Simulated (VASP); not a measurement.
A run of VASP 6.6.1:

File INCAR:

```
SYSTEM = VS2
ALGO = Normal
EDIFF = 1E-7
ENCUT = 900
GGA = PE
ISIF = 2
ISMEAR = -1
ISPIN = 2
LASPH = .True.
LCHARG = .False.
LMAXMIX = 4
LORBIT = 11
LREAL = .False.
LWAVE = .False.
MAGMOM = 2 0 0
NBANDS = 24
NELM = 100
PREC = Accurate
SIGMA = 0.05
```

File KPOINTS:

```
k-points
0
Gamma
  7 7 4
  0 0 0
```

POSCAR

```
VS2
1.0
    3.2696652275      0.0000000000      0.0000000000
   -1.6348326138      2.8316131489      0.0000000000
    0.0000000000      0.0000000000      5.9330717700
V S
1 2
Direct
    0.0000000000      0.0000000000      0.0000000000
    0.3333333333      0.6666666667      0.2393766700
    0.6666666667      0.3333333333      0.7606233300
```

Contents of KPOINTS_OPT:

```
path GMKGALHA,LM,KH
20
line-mode
reciprocal
 0.0000000000  0.0000000000  0.0000000000  G
 0.5000000000  0.0000000000  0.0000000000  M

 0.5000000000  0.0000000000  0.0000000000  M
 0.3333333333  0.3333333333  0.0000000000  K

 0.3333333333  0.3333333333  0.0000000000  K
 0.0000000000  0.0000000000  0.0000000000  G

 0.0000000000  0.0000000000  0.0000000000  G
 0.0000000000  0.0000000000  0.5000000000  A

 0.0000000000  0.0000000000  0.5000000000  A
 0.5000000000  0.0000000000  0.5000000000  L

 0.5000000000  0.0000000000  0.5000000000  L
 0.3333333333  0.3333333333  0.5000000000  H

 0.3333333333  0.3333333333  0.5000000000  H
 0.0000000000  0.0000000000  0.5000000000  A

 0.5000000000  0.0000000000  0.5000000000  L
 0.5000000000  0.0000000000  0.0000000000  M

 0.3333333333  0.3333333333  0.0000000000  K
 0.3333333333  0.3333333333  0.5000000000  H
```

Potentials or basis: VASP PAW PBE potentials, release 64 (V_sv_GW, S_GW).

The run is started by

```bash
$ cat potpaw_PBE.64/V_sv_GW/POTCAR potpaw_PBE.64/S_GW/POTCAR > POTCAR
$ mpirun -np 1 vasp_std > vasp.out
```

Hardware: 1 thread of Intel(R) Xeon(R) Platinum 8259CL CPU @ 2.50GHz (Skylake/Cascade Lake), with other jobs on the host.

Estimate the wall time of this run.

Run time: 11 min on 1 thread of Intel(R) Xeon(R) Platinum 8259CL CPU @ 2.50GHz (Skylake/Cascade Lake), with other jobs on the host, peak memory 0.44 GiB. Counts: scf iterations 93, k points 28.
